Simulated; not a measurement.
Property card for CaCN₂

The calculation used DFT PBE, scalar-relativistic, plane waves, PAW.

Settings: cutoff 420 eV, Γ-centred mesh 9×9×9 on the computed 4-atom cell, Gaussian smearing of 0.02 eV; no spin polarisation.

The structure is relaxed at this level of theory with its symmetry kept. Whether it is the stable form of this composition wasn't checked.

Space group R-3m:H (No. 166). a = 3.718 Å, b = 3.718 Å, c = 14.855 Å, α = 90.00°, β = 90.00°, γ = 120.00°
| atom | site | symmetry | x | y | z |
| --- | --- | --- | --- | --- | --- |
| Ca | 3a | -3m | 0.0000 | 0.0000 | 0.0000 |
| C | 3b | -3m | 0.6667 | 0.3333 | 0.8333 |
| N | 6c | 3m | 0.6667 | 0.3333 | 0.7502 |

(1) Formation energy from the elements' standard states (uncorrected)?

(2) Kohn–Sham band gap?

(3) Löwdin character of the top 1 eV of the valence band?

(4) Electron masses at the edge by Cartesian direction of the standard setting (m_e; degenerate bands sorted by energy; no spin-orbit coupling)?

(5) Hole masses at the edge by Cartesian direction of the standard setting (m_e; degenerate bands sorted by energy; no spin-orbit coupling)?

(6) Bulk modulus?

(7) Its pressure derivative?

(8) Electronic dielectric constant xx, yy, zz of the standard setting (independent particles)?

An odd mesh misses points on the zone edge, so a gap read on it can be too wide.

## Answers

(1) -0.876 eV/atom.

(2) 3.59 eV, indirect from T to Γ.

(3) N 2p 95 %.

(4) x: 0.53; y: 0.53; z: 0.93.

(5) x: 2.6, 0.91; y: 2.6, 0.90; z: 0.53, 0.53.

(6) 64 GPa.

(7) 4.2.

(8) 2.9, 2.9, 5.7.

Cost: 12 runs of about 10 core-minutes in all, on Arm Neoverse N1 (shared hosts).